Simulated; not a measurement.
input.yaml for SrMg2Sb2

```yaml
crystal:
  lattice:
    - [4.7000002608, 0.0, 0.0]
    - [-2.3500001304, 4.0703196236, 0.0]
    - [0.0, 0.0, 7.83]
  atoms:
    - { symbol: Sr, position: [0.0, 0.0, 0.0] }
    - { symbol: Mg, position: [0.3333333333, 0.6666666667, 0.6286] }
    - { symbol: Mg, position: [0.6666666667, 0.3333333333, 0.3714] }
    - { symbol: Sb, position: [0.3333333333, 0.6666666667, 0.2571] }
    - { symbol: Sb, position: [0.6666666667, 0.3333333333, 0.7429] }
basis:
  ecutwfc: 180
kpoints:
  mp_grid: { kspacing: 0.53 }
hamiltonian:
  xc: r2scan
scf:
  occupations: { method: gaussian, width: 0.1 }
output:
  forces: true
  stress: true
  eigenvalues: true
  dos: { method: smearing }
```

Command:

```bash
dft run input.yaml --threads 1 --pin off --max-ram 1331MiB --backend cpu --events-out ev --progress --plain --runs-dir out
```

Output, shortened (HF is the Harris–Foulkes energy, dr2 the density residual in eV):

```text
Warning: basis.ecutwfc = 180 eV is below the records' recommended 500 eV, and the density's cutoff is lower with it unless basis.ecutrho_ratio is high enough to keep the records' density cutoff: compare with a run at a higher cutoff
Pseudopotential: Sr, paw, valence charge 10, recommended cutoff 500 eV (meta_gga)
Pseudopotential: Mg, paw, valence charge 10, recommended cutoff 500 eV (meta_gga)
Pseudopotential: Sb, paw, valence charge 15, recommended cutoff 500 eV (meta_gga)
Crystal: 5 atoms, lattice volume = 149.792 Å³
Basis set: ecut = 180 eV, 809 PW (Γ), exchange–correlation on 96×96×144 points (64 copies of the dense FFT grid, shifted against one another)
Bands: 36, of which v1, the nominal top of the filled ones, is band 30 counted from 1 (29 counted from 0)
Symmetry: 12 space group operations
Space group: P-3m1 (ITA 164), of the structure as read, at distance tolerance 5.3e-5 Å
k-points: 6 of 18
PAW frozen core: Sr, regenerated for the run's functional (the file was generated under x = pbe(κ = 0.804, μ = 0.2195), c = pbe(β = 0.0667))
PAW frozen core: Mg, regenerated for the run's functional (the file was generated under x = pbe(κ = 0.804, μ = 0.2195), c = pbe(β = 0.0667))
PAW frozen core: Sb, regenerated for the run's functional (the file was generated under x = pbe(κ = 0.804, μ = 0.2195), c = pbe(β = 0.0667))
Initial density: superposition of atomic densities, corrected by the library's trained network
SCF iter   1: HF=-20355.302193 eV  Δρ=9.55e-2  dr2=6.52e0  dr2_τ=8.20e-1
SCF iter   2: HF=-20352.098045 eV  Δρ=3.86e-2  dr2=9.11e-1  dr2_τ=1.58e-2
SCF iter   3: HF=-20351.726089 eV  Δρ=6.82e-3  dr2=4.08e-2  dr2_τ=9.28e-4
SCF iter   4: HF=-20351.717445 eV  Δρ=1.13e-3  dr2=1.28e-3  dr2_τ=2.40e-5
SCF iter   5: HF=-20351.716979 eV  Δρ=2.43e-4  dr2=4.46e-5  dr2_τ=1.79e-6
SCF iter   6: HF=-20351.716976 eV  Δρ=3.55e-5  dr2=3.71e-6  dr2_τ=1.27e-7
SCF iter   7: HF=-20351.716976 eV  Δρ=9.95e-6  dr2=1.66e-7  dr2_τ=6.09e-9
SCF iter   8: F=-20351.716976 eV  HF=-20351.716976 eV  Δρ=2.60e-6  dr2=1.29e-8  dr2_τ=1.60e-10
SCF 1 converged in 8 iterations: F = -20351.716976 eV  dr2 = 1.29e-8
SCF converged after 8 iterations
Free energy (F): -20351.716976 eV
E sigma→0 (E₀):  -20351.716976 eV
Fermi energy:    7.749125 eV
--- Forces (eV/Å), atoms counted from 1 ---
  atom   1  Sr    -0.00000000    -0.00000000     0.00000000
  atom   2  Mg     0.00000000    -0.00000000    -0.17310880
  atom   3  Mg     0.00000000     0.00000000     0.17310880
  atom   4  Sb    -0.00000000    -0.00000000     0.13731172
  atom   5  Sb    -0.00000000     0.00000000    -0.13731172
--- Stress (GPa, compression-positive) ---
        0.862297       0.000000       0.000000
        0.000000       0.862297       0.000000
        0.000000       0.000000       0.818915
  P = ⅓ Tr σ = 0.8478 GPa (8.478 kbar)
```

Settings here are deliberately varied, not converged.

Wall time of the runs with 5 atoms in the input: r2SCAN single point, 4.7 s; PBE single point, 9.8 s. They ran on one thread (processor not recorded). Each time covers all that its run computed. The program was a development build.
